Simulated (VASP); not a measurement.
Here is a VASP 6.6.1 calculation.

Contents of INCAR:

```
  PREC = Accurate
  ENCUT = 520
  EDIFF = 1E-7
  ISMEAR = -1
  SIGMA = 0.05
  LREAL = Auto
  LASPH = True
  NELM = 100
  ALGO = Fast
  ISIF = 2
  LWAVE = False
  LCHARG = False
  GGA = PE
  IVDW = 12
  NBANDS = 62
```

The input KPOINTS:

```
Automatic mesh
0
Gamma
  2 2 2
```

POSCAR

```
Ca4H7O8
1.0
   -1.8104250000      3.1357480000      4.9197100000
    3.6208500000      0.0000000000      4.9197100000
    3.6208500000      6.2714960000      0.0000000000
Ca H O
4 7 8
Direct
   -0.0075502311     -0.0369442615     -0.0046120380
    0.0170030030      0.0070837826      0.4869943100
    0.4898915193      0.4876051218      0.2495455069
    0.5403082515      0.5103837608      0.7340719792
    0.2382420590      0.3491706137      0.0897924419
    0.3912051756      0.0182701796      0.6956361214
    0.1434263617      0.4409170244      0.6030540517
    0.8541302555      0.5734742171      0.3387808522
    0.6494424711      0.9498794401      0.3174381471
    0.9232737324      0.4782926200      0.9818943104
    0.6871428958      0.8811406006      0.8586775849
    0.3436525478      0.8893876111      0.2294814843
    0.2091329950      0.5276787277      0.0768256297
    0.2697943405      0.9564974531      0.7138955261
    0.2240325576      0.5569077823      0.5760013808
    0.7568328421      0.4909642842      0.4358868967
    0.7247590890      0.0666086948      0.2959641744
    0.7753288843      0.5134056143      0.9474874897
    0.6862633730      0.0542477547      0.8121588534
```

Potentials or basis: VASP PAW PBE potentials, release 64 (Ca_sv, H, O).

Launch:

```sh
$ cat potpaw_PBE.64/Ca_sv/POTCAR potpaw_PBE.64/H/POTCAR potpaw_PBE.64/O/POTCAR > POTCAR
$ mpirun -np 1 vasp_std > vasp.out
```

(1) Predict the band gap on the k mesh.

(2) Estimate the pressure.

(3) What does it give for the dispersion energy per atom?

## Answers

(1) none (metal or under the smearing width).

(2) -1.0 GPa.

(3) -0.115 eV.

Caveat: the k mesh is coarse (spacing up to 0.59 Å⁻¹), so the values aren't converged; an odd number of electrons without spin polarisation forces a metal; a magnetic or distorted state may lie lower.

Time and hardware: the PBE+D3(BJ) single point behind this (19 atoms in its input) needed 3.7 min on one MPI rank of Intel Xeon 6975P-C (Granite Rapids). The host was shared with other jobs.
